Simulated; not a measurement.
The system is TiZn3.

```xyz
4
Lattice="3.8808 0.0000 0.0000 0.0000 3.8808 0.0000 0.0000 0.0000 3.8808" Properties=species:S:1:pos:R:3 pbc="T T T"
Zn    1.9404    0.0000    1.9404
Zn    1.9404    1.9404    0.0000
Zn    0.0000    1.9404    1.9404
Ti    0.0000    0.0000    0.0000
```

The cell comes from a database or a generator and needn't be the stable form of this composition.

Base run:

| Item | Value |
| --- | --- |
| Program | unnamed code |
| Functional | PBE |
| Potentials or basis | built-in PAW |
| Cutoff | 420 eV (not typed: the program's choice for these potentials) |
| k mesh | 5 × 5 × 5 |
| Occupations | fermi-dirac, width 0.05 eV |
| Spin | no spin polarisation |
| Hubbard terms | Ti d U = 4 eV |

Its results: band gap on the k mesh none (metal or under the smearing width); pressure 5.5 GPa.

Question: After a change of settings the same cell gave: band gap on the k mesh none (metal or under the smearing width); pressure 10.0 GPa. Which change was it?
A. hubbard terms from Ti d U = 4 eV to Ti d U = 8 eV
B. hubbard terms from Ti d U = 4 eV to Ti d U = 5 eV
C. hubbard terms from Ti d U = 4 eV to none; hubbard projectors from ortho-atomic (the default) to none

Answer: A.

Caveats: U without spin polarisation on a metal has little footing; the U is typed as a test and isn't derived for this compound.

Wall-clock times with 4 atoms in the input: PBE single point, 0.66 s; PBE+U single point (6 runs), 1.2 to 5.4 s each. They ran on 2 threads of Arm Neoverse V2. Launch command: `dft run input.yaml --threads 2 --pin off --max-ram 5632MiB --backend cpu --events-out ev --progress --plain --runs-dir out`. This isn't a like-for-like benchmark. The hosts were shared, and the program was a development build.
